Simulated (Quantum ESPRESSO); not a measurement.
# Ge (Fd-3m) in Quantum ESPRESSO: further runs, part 2 of 2

Quantum ESPRESSO 7.5. Earlier steps stand in the parts before.

**4. Single point, PW86PBE, 21.73 Å³/atom**

pw.in

```
&CONTROL
  calculation = 'scf'
  prefix = 'pwscf'
  outdir = './tmp'
  pseudo_dir = './pseudo'
  tprnfor = .true.
  tstress = .true.
  disk_io = 'nowf'
/
&SYSTEM
  ibrav = 0
  nat = 2
  ntyp = 1
  ecutwfc = 78
  nbnd = 21
  input_dft = 'pw86pbe'
  occupations = 'smearing'
  smearing = 'fd'
  degauss = 0.00367493
/
&ELECTRONS
  conv_thr = 4d-10
  electron_maxstep = 120
  mixing_beta = 0.5
/
ATOMIC_SPECIES
Ge    72.6300 Ge.upf
CELL_PARAMETERS angstrom
   0.0000000000    2.7906767997    2.7906767997
   2.7906767997    0.0000000000    2.7906767997
   2.7906767997    2.7906767997    0.0000000000
ATOMIC_POSITIONS crystal
Ge     0.7500000000    0.7500000000    0.7500000000
Ge     0.5000000000    0.5000000000    0.5000000000
K_POINTS automatic
8 8 8 0 0 0
```

Command:

```
OMP_NUM_THREADS=1 pw.x -in pw.in > pw.out
```

Results (log left out):

```yaml
Free_energy: -4863.8393 eV
Pressure: 9.4 GPa
Band_gap_on_the_k_mesh: 0.29 eV, direct
```

Caveat: the potentials were made for another functional, which shifts forces and pressure.

**5. Single point, PW86PBE, 22.19 Å³/atom**

pw.in, as its differences from that of step 4:

```diff
@@ -28,5 +28,5 @@
 CELL_PARAMETERS angstrom
-   0.0000000000    2.7906767997    2.7906767997
-   2.7906767997    0.0000000000    2.7906767997
-   2.7906767997    2.7906767997    0.0000000000
+   0.0000000000    2.8099234548    2.8099234548
+   2.8099234548    0.0000000000    2.8099234548
+   2.8099234548    2.8099234548    0.0000000000
 ATOMIC_POSITIONS crystal
```

Command:

```
OMP_NUM_THREADS=1 pw.x -in pw.in > pw.out
```

Results (log left out):

```
Free energy            : -4863.8871 eV
Pressure               : 7.5 GPa
Band gap on the k mesh : 0.09 eV, direct
```

Caveat: the potentials were made for another functional, which shifts forces and pressure.

**6. Single point, PW86PBE, 22.64 Å³/atom**

pw.in, as its differences from that of step 5:

```diff
@@ -28,5 +28,5 @@
 CELL_PARAMETERS angstrom
-   0.0000000000    2.8099234548    2.8099234548
-   2.8099234548    0.0000000000    2.8099234548
-   2.8099234548    2.8099234548    0.0000000000
+   0.0000000000    2.8289100000    2.8289100000
+   2.8289100000    0.0000000000    2.8289100000
+   2.8289100000    2.8289100000    0.0000000000
 ATOMIC_POSITIONS crystal
```

Potentials or basis: PseudoDojo 0.4.1 SR PBE standard.

Command:

```
OMP_NUM_THREADS=1 pw.x -in pw.in > pw.out
```

Results (log left out):

| Property | Result |
| --- | --- |
| Free energy | -4863.9251 eV |
| Pressure | 5.9 GPa |
| Band gap on the k mesh | none (metal or under the smearing width) |

Caveat: the potentials were made for another functional, which shifts forces and pressure.

**7. Single point, PW86PBE, 23.09 Å³/atom**

pw.in, as its differences from that of step 6:

```diff
@@ -28,5 +28,5 @@
 CELL_PARAMETERS angstrom
-   0.0000000000    2.8289100000    2.8289100000
-   2.8289100000    0.0000000000    2.8289100000
-   2.8289100000    2.8289100000    0.0000000000
+   0.0000000000    2.8476450493    2.8476450493
+   2.8476450493    0.0000000000    2.8476450493
+   2.8476450493    2.8476450493    0.0000000000
 ATOMIC_POSITIONS crystal
```

Command:

```
OMP_NUM_THREADS=1 pw.x -in pw.in > pw.out
```

Results (log left out):

```
Free energy            : -4863.9542 eV
Pressure               : 4.4 GPa
Band gap on the k mesh : none (metal or under the smearing width)
```

Caveat: the potentials were made for another functional, which shifts forces and pressure.

**8. Single point, PW86PBE, 23.54 Å³/atom**

pw.in, as its differences from that of step 7:

```diff
@@ -28,5 +28,5 @@
 CELL_PARAMETERS angstrom
-   0.0000000000    2.8476450493    2.8476450493
-   2.8476450493    0.0000000000    2.8476450493
-   2.8476450493    2.8476450493    0.0000000000
+   0.0000000000    2.8661367691    2.8661367691
+   2.8661367691    0.0000000000    2.8661367691
+   2.8661367691    2.8661367691    0.0000000000
 ATOMIC_POSITIONS crystal
```

Command:

```
OMP_NUM_THREADS=1 pw.x -in pw.in > pw.out
```

The run converged. Its results:

```
Free energy            : -4863.9753 eV
Pressure               : 3.1 GPa
Band gap on the k mesh : none (metal or under the smearing width)
```

Caveat: the potentials were made for another functional, which shifts forces and pressure.

**9. Single point, PW86PBE, 24.00 Å³/atom**

pw.in, as its differences from that of step 8:

```diff
@@ -28,5 +28,5 @@
 CELL_PARAMETERS angstrom
-   0.0000000000    2.8661367691    2.8661367691
-   2.8661367691    0.0000000000    2.8661367691
-   2.8661367691    2.8661367691    0.0000000000
+   0.0000000000    2.8843929095    2.8843929095
+   2.8843929095    0.0000000000    2.8843929095
+   2.8843929095    2.8843929095    0.0000000000
 ATOMIC_POSITIONS crystal
```

Potentials or basis: PseudoDojo 0.4.1 SR PBE standard.

Command:

```
OMP_NUM_THREADS=1 pw.x -in pw.in > pw.out
```

It converged, with:

```yaml
Free_energy: -4863.9891 eV
Pressure: 1.8 GPa
Band_gap_on_the_k_mesh: none (metal or under the smearing width)
```

Caveat: the potentials were made for another functional, which shifts forces and pressure.

**10. Equation of state, PW86PBE**

Potentials or basis: PseudoDojo 0.4.1 SR PBE standard.

This step only gathers the single runs of the series.

Results:

```yaml
Equilibrium_volume: "24.79 Å³/atom (rough: see the caveat)"
Bulk_modulus: 53 GPa (rough)
```

Energy against volume, from the lowest point:
```csv
volume (Å³/atom),energy (meV/atom)
21.281,104.31
21.733,74.86
22.186,50.98
22.639,31.98
23.092,17.41
23.545,6.89
23.997,0.00
```

Caveat: the potentials were made for another functional, which shifts forces and pressure; the minimum lies near or beyond the end of the volumes run.

**11. Against experiment**

Step 2. A measured gap of Ge is 0.807 eV (direct; 300 K; “Electronic and optical properties of SixGe1-x-ySny alloys lattice-matched to Ge”, 2021, arxiv:2109.02782); the calculated 0.00 eV misses it by -0.81 eV. 3 values of this kind are on record (0.666 to 0.807 eV); this one was drawn at random among those near their median. Spin-orbit coupling on Ge is left out. The value is that of PW86PBE on a finite k mesh, which can miss the band edges, without temperature or zero-point motion.
